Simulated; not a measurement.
Structures of SrGaSiH: which is lowest?

Plane-wave DFT with scalar-relativistic PAW potentials, cutoff 420 eV, Γ-centred meshes chosen by cell and gap, Gaussian smearing with energies taken to zero width. Every cell was relaxed (cell and atoms) in a run of its own, within the symmetry of its start. Functional: PBE.

Relaxed structures (starts from databases or built by putting these elements on another compound's sites):
A. P4/nmm, 8 atoms in the computed cell, a = 4.205 Å, c = 8.666 Å; sites (symmetry × multiplicity) Sr 4mm × 2, Ga -4m2 × 2, Si 4mm × 2, H -4m2 × 2; start: built
B. P3m1, 4 atoms in the computed cell, a = 4.191 Å, c = 4.994 Å; sites (symmetry × multiplicity) Sr 3m. × 1, Ga 3m. × 1, Si 3m. × 1, H 3m. × 1; start: database

Rank them by energy. Could pressure change the order?

```tsv
structure	group	E − E(lowest) (meV/atom)	V (Å³/atom)	gap on mesh (eV)
B	P3m1	0.0	18.99	0.47
A	P4/nmm	69	19.16	0.00
```

B is lowest, 69 meV/atom under A. The lowest is also the densest of these, so pressure wouldn't bring one of the others in at first order. Other structures may lie lower than all of these, and vibrations aren't counted.

Timing: of two timed runs behind this (PBE cell relaxation; inputs of 4 to 8 atoms), the shorter took 91 s of wall time and the longer 3.7 min, on one thread of Arm Neoverse V2. The hosts were shared, so the times are rough. The program was a development build.
